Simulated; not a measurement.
# CuF2 under changes of volume

One of the cells (27.714 Å³/atom); the others are scaled copies at fixed shape and fractional positions:

```
CELL_PARAMETERS angstrom
-1.86640 1.86640 5.96693
1.86640 -1.86640 5.96693
1.86640 1.86640 -5.96693
ATOMIC_POSITIONS crystal
Cu 0.00000 0.00000 0.00000
F 0.00000 0.50000 0.50000
F 0.50000 0.00000 0.50000
```

The cell comes from a database or a generator and needn't be the stable form of this composition.

| Quantity | Value |
| --- | --- |
| Program | unnamed code |
| Functional | LDA |
| Potentials or basis | built-in PAW |
| Cutoff | 420 eV (not typed: the program's choice for these potentials) |
| k mesh | 10 × 10 × 10 |
| Occupations | fermi-dirac, width 0.05 eV |
| Spin | no spin polarisation |

```tsv
volume (Å³/atom)	energy over the lowest point (meV/atom)	pressure (GPa)
26.051	0.00	-0.7
26.605	4.24	-1.7
27.160	11.77	-2.6
27.714	22.17	-3.4
28.268	35.12	-4.1
28.823	50.35	-4.7
29.377	?	?
```

Question: What does the run at 29.377 Å³/atom give?

Answer: Energy over the lowest point 67.55 meV/atom; pressure -5.2 GPa.

Worked out: A Birch-Murnaghan fit of order 3 (a polynomial in V^(-2/3)) to the other rows has its minimum at 25.70 Å³/atom, just outside them, with B0 = V·E''(V) = 54 GPa and B' = 4.8 at fixed shape and positions, which overstates the stiffness. It gives 67.54 meV/atom at 29.377 Å³/atom, against the run's 67.55, and -dE/dV = -5.2 GPa, against -5.2.

Energies are extrapolated to zero smearing.

Caveats: an odd number of electrons without spin polarisation forces a metal; a magnetic or distorted state may lie lower; the run has no spin polarisation; the PAW data sets come from PBE, with cores solved anew for the run's functional, which leaves a small shift of forces and pressure.

Cost: 7 timed runs behind this (LDA single point; inputs of 3 atoms) needed 7.3 to 13 s of wall time each (median 10 s), on 2 threads of Intel Xeon at 2.5 GHz (Skylake/Cascade Lake). Launch command: `dft run input.yaml --threads 2 --pin off --max-ram 5632MiB --backend cpu --events-out ev --progress --plain --runs-dir out`. The hosts were shared, and the program was a development build.
